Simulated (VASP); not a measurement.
Runs of VASP 6.6.1 on Ca3SnO. Symmetry: Pm-3m, No. 221, cubic system. Conventional cell: a = 4.834 Å, b = 4.834 Å, c = 4.834 Å, α = 90.00°, β = 90.00°, γ = 90.00°. Sn (site symmetry m-3m) has 12 Ca at 3.42 Å as nearest neighbours. Ca (site symmetry 4/mmm) has 2 O at 2.42 Å as nearest neighbours. O (site symmetry m-3m) has 6 Ca at 2.42 Å as nearest neighbours. 

| task | level | potentials or basis | spin | k mesh | cutoff (eV) | smearing | other keys | gap on the mesh (eV) | pressure (GPa) |
| --- | --- | --- | --- | --- | --- | --- | --- | --- | --- |
| single point | LDA | VASP PAW LDA potentials, release 54 (Sn_d, Ca_sv, O) | off | 6 × 6 × 6 | 520 | gaussian 0.02 eV | - | none | -4.3 |
| single point | PBE+D3 | VASP PAW PBE potentials, release 64 (Sn_d, Ca_sv, O) | SOC, no magnetisation | 5 × 5 × 5 | 520 | gaussian 0.01 eV | LASPH = no; NBANDS = 62 | - | -1.3 |
| electron localisation function | PW91+D4 | VASP PAW PBE potentials, release 64 (Sn_d, Ca_sv, O_s) | off | 6 × 6 × 6 | 400 | gaussian 0.05 eV | - | none | -0.9 |
| electric field gradients | vdW-DF-cx | VASP PAW PBE potentials, release 64 (Sn_d, Ca_sv, O_h) | SOC, no magnetisation | 5 × 5 × 5 | 900 | gaussian 0.1 eV | ADDGRID = yes | - | (a) |

Alike in all rows: cell as given.

Fill in the values left out.

(a) -1.7.

Caveats: the PAW data sets were made with another functional, which shifts forces and pressure a little (some runs); pairwise dispersion overbinds metals, which lowers pressure and volume (some runs); the cutoff is under 1.25 times the usual one of these potentials, so pressure, stress and relaxed cells hold a basis-set (Pulay) error (some runs).

A k mesh can miss the band edges, and rows without SOC leave out spin-orbit coupling on Sn.

A gap of «none» marks a metal or a gap under the smearing width.

Run times: 4 timed runs behind this (inputs of 5 atoms) took 24 s to 14 min of wall time each, on one MPI rank of Intel Xeon Platinum 8488C (Sapphire Rapids). For example: LDA single point, 91 s; PBE+D3 single point with spin-orbit coupling, 4 min. Launch command of the longest: `mpirun -np 1 vasp_ncl > vasp.out`. This isn't a like-for-like benchmark. The hosts were shared, so the times are rough.
